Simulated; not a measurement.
FeSi2 (Linzhiite): the effect of Hubbard term

The system is FeSi2 (Linzhiite).

```xyz
3
Lattice="2.6840 0.0000 0.0000 0.0000 2.6840 0.0000 0.0000 0.0000 5.1280" Properties=species:S:1:pos:R:3 pbc="T T T"
Fe    0.0000    0.0000    0.0000
Si    1.3420    1.3420    3.7434
Si    1.3420    1.3420    1.3846
```

Alike in all runs:

```yaml
Program: an electronic-structure code
Task: density of states
Functional: PBEsol
Potentials_or_basis: all-electron LAPW, scalar-relativistic
Cutoff: 264 eV (chosen from the basis error)
Basis_error_allowed: 0.002 eV/atom
k_mesh: 10 × 10 × 5
Occupations: fermi-dirac, width 0.05 eV
Spin: collinear spin, ferromagnetic start
Starting_moments: "[3.0, 0.0, 0.0] μB"
```

Question: One run gave: pressure 26.3 GPa; moment 2.14 μB; largest force 2.06 eV/Å. Which Hubbard term did it use?
A. Fe d U = 2 eV
B. Fe d U = 6 eV
C. Fe d U = 4 eV
D. Fe d U = 8 eV

Answer: D.

| Hubbard term | pressure (GPa) | moment (μB) | largest force (eV/Å) |
| --- | --- | --- | --- |
| Fe d U = 2 eV | -2.6 | 0.16 | 0.15 |
| Fe d U = 4 eV | 6.2 | 1.25 | 0.46 |
| Fe d U = 6 eV | 17.8 | 1.90 | 1.45 |
| Fe d U = 8 eV | 26.3 | 2.14 | 2.06 |

Caveats: the magnetic state may not be the lowest; U is the effective U less J, on atomic orbitals that reach past the spheres; the U is typed as a test and isn't derived for this compound; forces of over 1 eV/Å show positions far from the minimum, so gaps and moduli don't describe the material at rest (some runs); the starting moments weren't kept (some runs).

Cost: 4 timed runs behind this (inputs of 3 atoms) needed 15 s to 3.4 min of wall time each, on 4 threads of Arm Neoverse V2. Launch command: `dft run input.yaml --threads 4 --pin off --max-ram 12288MiB --backend cpu --events-out ev --progress --plain --runs-dir out`. The hosts were shared, and the program was a development build.
